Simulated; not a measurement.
This input for SnS was spoiled on purpose:

```yaml
crystal:
  lattice:
    - [0.0, 2.9244055896, 2.9244055896]
    - [2.9244055896, 0.0, 2.9244055896]
    - [2.9244055896, 2.9244055896, 0.0]
  atoms:
    - { symbol: Sn, position: [0.5, 0.5, 0.5] }
    - { symbol: S, position: [0.0, 0.0, 0.0] }
basis:
  ecutwfc: 420
  ecutrho_ratio: 4
kpoints:
  mp_grid: { grid: [10, 10, 10] }
hamiltonian:
  xc: pbe96
scf:
  occupations: { method: gaussian, width: 0.05 }
  max_iter: 75
output:
  forces: true
  stress: true
```

Launched as:
```sh
dft run input.yaml --threads 2 --pin off --max-ram 2662MiB --backend cpu --events-out ev --progress --plain --runs-dir out
```

Q: What is wrong with it?

A: An unknown functional. Against the sound input: hamiltonian.xc: "pbe" → "pbe96" (the cap on iterations is only a precaution).

What the program printed:

```
Error: YAML parse error: error: line 15 column 7: hamiltonian.xc: unknown variant `pbe96`, expected one of `lda`, `lda-pw`, `pw92`, `pbe`, `pbesol`, `rpbe`, `revpbe`, `blyp`, `pbe0`, `revpbe0`, `b3lyp`, `b3lyp5`, `hse06`, `wpbeh`, `hiss`, `lc_wpbe`, `cam_b3lyp`, `hf`, `r2scan`, `r2scanh`, `r2scan0`, `r2scan50`
  --> <input>:15:7
   |
```

The input was refused before any iteration. Run time: 0.02 s on 2 threads of Arm Neoverse V2, with other jobs on the host, peak memory 0.021 GiB. The run before the change (PBE, 420 eV, 10×10×10 mesh) gave:

| run | P (GPa) | gap on the mesh (eV) | cell moment (μB) | largest force component (eV/Å) |
| --- | --- | --- | --- | --- |
| sound | 0.0 | 0.46 | – | 0.000 |

The chain of runs began from a cell as deposited in COD, expanded in volume.
